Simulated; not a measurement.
The system is LaGe2Pd2.

```
La Pd Ge
1.0
    -2.19478    2.19478    5.05204
     2.19478   -2.19478    5.05204
     2.19478    2.19478   -5.05204
La Pd Ge
1 2 2
Direct
  0.00000 0.00000 0.00000
  0.75000 0.25000 0.50000
  0.25000 0.75000 0.50000
  0.37587 0.37587 0.00000
  0.62413 0.62413 0.00000
```

The cell is a database's computed one.

```yaml
Program: an electronic-structure code
Task: single point
Functional: PBEsol
Potentials_or_basis: built-in PAW
Cutoff: "420 eV (not typed: the program's choice for these potentials)"
k_mesh: 9 × 9 × 9
Occupations: fermi-dirac, width 0.05 eV
Spin: no spin polarisation
```

On this cell: pressure -3.1 GPa; largest force 0.152 eV/Å; band gap on the k mesh none (metal or under the smearing width).

The same run follows on a disturbed copy (atoms moved at random, drawn with an rms of 0.05 Å):

```
CELL_PARAMETERS angstrom
-2.19478 2.19478 5.05204
2.19478 -2.19478 5.05204
2.19478 2.19478 -5.05204
ATOMIC_POSITIONS crystal
La 0.00304 0.00199 0.00109
Pd 0.74936 0.24987 0.50290
Pd 0.24966 0.74124 0.50004
Ge 0.37966 0.38586 0.01231
Ge 0.63407 0.63880 0.02142
```

Task: What does the disturbed cell give?

Result: The energy (extrapolated to zero smearing) moves by +6.2 meV/atom; pressure -2.8 GPa; largest force 0.390 eV/Å; band gap on the k mesh none (metal or under the smearing width).

Forces in eV/Å, atoms in the order of the input:
```
La   0.149  0.073 -0.181
Pd   0.267  0.025  0.214
Pd   0.228  0.103  0.288
Ge  -0.298 -0.042 -0.233
Ge  -0.346 -0.159 -0.087
```

Stress tensor (GPa, compression positive):
```
-3.06 -0.01  0.01
-0.01 -2.92  0.08
 0.01  0.08 -2.46
```

Caveats: the PAW data sets come from PBE, with cores solved anew for the run's functional, which leaves a small shift of forces and pressure.

Cost: of two timed runs behind this (PBEsol single point; inputs of 5 atoms), the shorter took 16 s of wall time and the longer 1.8 min, on one thread of Intel Xeon at 2.3 GHz. Launch command: `dft run input.yaml --threads 1 --pin off --max-ram 3584MiB --backend cpu --events-out ev --progress --plain --runs-dir out`. The hosts were shared with other jobs. The program was a development build.
